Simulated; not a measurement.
Calculated coordination and 17O quadrupole coupling for ZrO₂

Cell: a computed structure from the Materials Project (it need not be an observed phase) whose atoms were relaxed with PBE, the cell held.

Space group Pbca (No. 61); a = 5.5540, b = 9.9822, c = 5.7836 Å.

| site | Wyckoff | site symmetry | x | y | z |
| --- | --- | --- | --- | --- | --- |
| Zr | 8c | 1 | 0.1474 | 0.1298 | 0.9064 |
| O9 | 8c | 1 | 0.8284 | 0.0144 | 0.8451 |
| O11 | 8c | 1 | 0.4751 | 0.2320 | 0.8766 |

One atom of each set is listed.

All values are calculated (DFT, PBE, plane waves and PAW (field gradients read without the response of the frozen cores, which leaves them typically 4 to 6 % off), scalar-relativistic, 420 eV cutoff, Γ-centred 5×3×4 k-points, Fermi–Dirac smearing 0.02 eV), not measured.

Q(17O) = -25.58 mb.

(1) Order the O environments from the weakest to the strongest quadrupole coupling.
A. O11: 3 Zr at 2.09–2.15 Å
B. O9: 3 Zr at 2.04–2.14 Å

Results:

(1) B (0.550 MHz, η = 0.84), A (0.900 MHz, η = 0.65).

Without spin–orbit coupling (the program notes it for Zr) the gradients can shift by some per cent, and by up to a factor of two, as the program warns.

The run behind this (24 atoms in its input) took 89 s of wall time on one thread of Intel Xeon Platinum 8259CL (Skylake/Cascade Lake), with a peak memory of 1 GiB. The command was `dft run input.yaml --threads 1 --pin off --max-ram 3072MiB --backend cpu --events-out ev --progress --plain --runs-dir out`. The host was shared, and the program was a development build.
